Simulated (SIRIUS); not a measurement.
Crystal: MgAu.

```
Au Mg
1.0
     3.25900    0.00000    0.00000
     0.00000    3.25900    0.00000
     0.00000    0.00000    3.25900
Au Mg
1 1
Direct
  0.00000 0.00000 0.00000
  0.50000 0.50000 0.50000
```

```yaml
Program: SIRIUS 7.12.0
Task: single point
Functional: PBE
Potentials_or_basis: all-electron FP-LAPW
Cutoff: 164 eV
Basis: apw+lo standard
k_mesh: 8 × 8 × 8
Occupations: fermi-dirac, width 0.05 eV
Spin: no spin polarisation
```

On this cell: largest force zero by symmetry; band gap on the k mesh none (metal or under the smearing width).

The same run follows on a disturbed copy (atoms moved at random):

```xyz
2
Lattice="3.2590 0.0000 0.0000 0.0000 3.2590 0.0000 0.0000 0.0000 3.2590" Properties=species:S:1:pos:R:3 pbc="T T T"
Au    0.0715    0.0722   -0.0322
Mg    1.6048    1.6804    1.6300
```

Question: What changes?

Answer: The energy (extrapolated to zero smearing) moves by +9.4 meV/atom; largest force 0.363 eV/Å; band gap on the k mesh none (metal or under the smearing width).

Forces on the atoms (eV/Å):
```
Au  -0.335 -0.076  0.117
Mg   0.334  0.076 -0.116
```

Of two timed runs behind this (PBE single point; inputs of 2 atoms), the shorter took 40 s of wall time and the longer 1.7 min, on one thread of AMD EPYC 9B45 (Zen 5). The hosts were shared with other jobs.
